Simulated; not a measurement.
Crystal: I.

```xyz
1
Lattice="2.5383 -3.7066 0.0000 2.5383 3.7066 0.0000 -1.6209 0.0000 2.3811" Properties=species:S:1:pos:R:3 pbc="T T T"
I     1.7279    0.0000    1.1905
```

| Item | Value |
| --- | --- |
| Program | unnamed code |
| Task | relaxation of cell and atoms |
| Functional | revPBE |
| Potentials or basis | all-electron LAPW, scalar-relativistic |
| Basis error allowed | 0.001 eV/atom |
| k mesh | 7 × 7 × 11 |
| Occupations | fermi-dirac, width 0.05 eV |
| Spin | no spin polarisation |

At the start: volume 44.81 Å³/atom.

Q: How do energy, volume and symmetry change on relaxing?

A: Over 14 steps the energy falls by 106.5 meV/atom and the volume is 99.36 Å³/atom (+121.8 %); space group Immm (No. 71, to 0.05 Å).

The path:
```tsv
step	energy change (eV)	largest force (eV/Å)	volume (Å³)
1	0.0000	0.0000	44.81
2	-0.0347	0.0000	49.02
3	-0.0576	0.0000	53.43
4	-0.0744	0.0000	57.59
5	-0.0857	0.0000	61.94
6	-0.0936	0.0000	66.58
7	-0.0988	0.0000	71.39
8	-0.1023	0.0000	76.42
9	-0.1044	0.0000	81.65
10	-0.1057	0.0000	87.01
11	-0.1063	0.0000	92.56
12	-0.1065	0.0000	97.02
13	-0.1065	0.0000	99.36
14	-0.1065	0.0000	99.36
```

Final structure:
```
I
1.0
     3.28225   -5.70045    0.46696
     3.28225    5.70045    0.46696
    -1.65787    0.00000    2.41929
I
1
Direct
  0.50000 0.50000 0.50000
```

Caveat: the volume moved by over 15 %; an odd number of electrons without spin polarisation forces a metal; a magnetic or distorted state may lie lower.

The revPBE cell relaxation behind this took 4.5 min of wall time on one thread of Arm Neoverse V2, with a peak memory of 0.58 GiB. Command: `dft run input.yaml --threads 1 --pin off --max-ram 3072MiB --backend cpu --events-out ev --progress --plain --runs-dir out`. The host was shared, and the program was a development build.
